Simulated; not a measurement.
Set up this calculation, as the native input.

| Property | Result |
| --- | --- |
| Task | elastic constants |
| Functional | PBEsol |
| Potentials or basis | all-electron LAPW, scalar-relativistic |
| Cutoff | 215 eV (chosen from the basis error) |
| Basis error allowed | 0.001 eV/atom |
| k mesh | 6 × 6 × 6 |
| Occupations | fermi-dirac, width 0.05 eV |
| Spin | no spin polarisation |

InTe:

```
Te In
1.0
     0.00000    3.08000    3.08000
     3.08000    0.00000    3.08000
     3.08000    3.08000    0.00000
Te In
1 1
Cartesian
  3.0800 3.0800 3.0800
  0.0000 0.0000 0.0000
```

These files were run (other wordings do the same):

input.yaml

```yaml
crystal:
  lattice:
    - [0.0, 3.08, 3.08]
    - [3.08, 0.0, 3.08]
    - [3.08, 3.08, 0.0]
  atoms:
    - { symbol: Te, position: [0.5, 0.5, 0.5] }
    - { symbol: In, position: [0.0, 0.0, 0.0] }
kpoints:
  mp_grid: { grid: [6, 6, 6] }
scf:
  occupations: { method: fermi_dirac, width: 0.05 }
hamiltonian:
  xc: pbesol
  pseudopotentials: { kind: all_electron, lapw: { basis_error: 0.001 } }
output:
  forces: true
  stress: true
elastic:
  mode: relaxed_ion
  stencil: two_point
```

Potentials or basis: all-electron LAPW, scalar-relativistic.

Run with:

```sh
$ dft run input.yaml --threads 1 --pin off --max-ram 3072MiB --backend cpu --events-out ev --progress --plain --runs-dir out
```

It gave:

The pressure is 0.0 GPa, the band gap on the k mesh is none (metal or under the smearing width) and the elastic constants C11, C12, C44 are 61, 40, -5 GPa. The voigt bulk modulus is 47 GPa.

Caveat: the k mesh is thin for a metal, which can move the energy by tens of meV per atom; a metal's response needs a denser mesh; the elastic tensor has a negative eigenvalue, so either the cell is unstable as it stands or the mesh is too thin.

It took 63 s on 1 thread of Intel(R) Xeon(R) Platinum 8375C CPU @ 2.90GHz (Ice Lake) (shared host), peak memory 0.42 GiB.
